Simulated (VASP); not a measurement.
A run of VASP 6.6.1 is set up as follows.

Contents of INCAR:

```
SYSTEM = ScBi
ALGO = Normal ; EDIFF = 1E-7
ENCUT = 520 ; GGA = PE
ISIF = 2 ; ISMEAR = 0
LASPH = .True. ; LCHARG = .False.
LREAL = .False. ; LWAVE = .False.
NBANDS = 20 ; NELM = 80
PREC = Accurate ; SIGMA = 0.1
```

The input KPOINTS:

```
k-points
0
Gamma
  16 16 16
  0 0 0
```

File POSCAR:

```
ScBi
1.0
    0.0000000000      3.0153774889      3.0153774889
    3.0153774889      0.0000000000      3.0153774889
    3.0153774889      3.0153774889      0.0000000000
Sc Bi
1 1
Direct
    0.5000000000      0.5000000000      0.5000000000
    0.0000000000      0.0000000000      0.0000000000
```

Potentials or basis: VASP PAW PBE potentials, release 64 (Sc_sv, Bi_d).

Command:

```console
$ cat potpaw_PBE.64/Sc_sv/POTCAR potpaw_PBE.64/Bi_d/POTCAR > POTCAR
$ mpirun -np 1 vasp_std > vasp.out
```

Question: Predict the pressure.

Answer: 0.0 GPa.

Question: Estimate the band gap on the k mesh.

Answer: None (metal or under the smearing width).

Caveat: spin-orbit coupling is left out, which moves the levels of the heavy elements.

Cost: the PBE single point behind this (2 atoms in its input) took 48 s on one MPI rank of Intel Xeon 6975P-C (Granite Rapids). The host was shared with other jobs, which can slow a run.
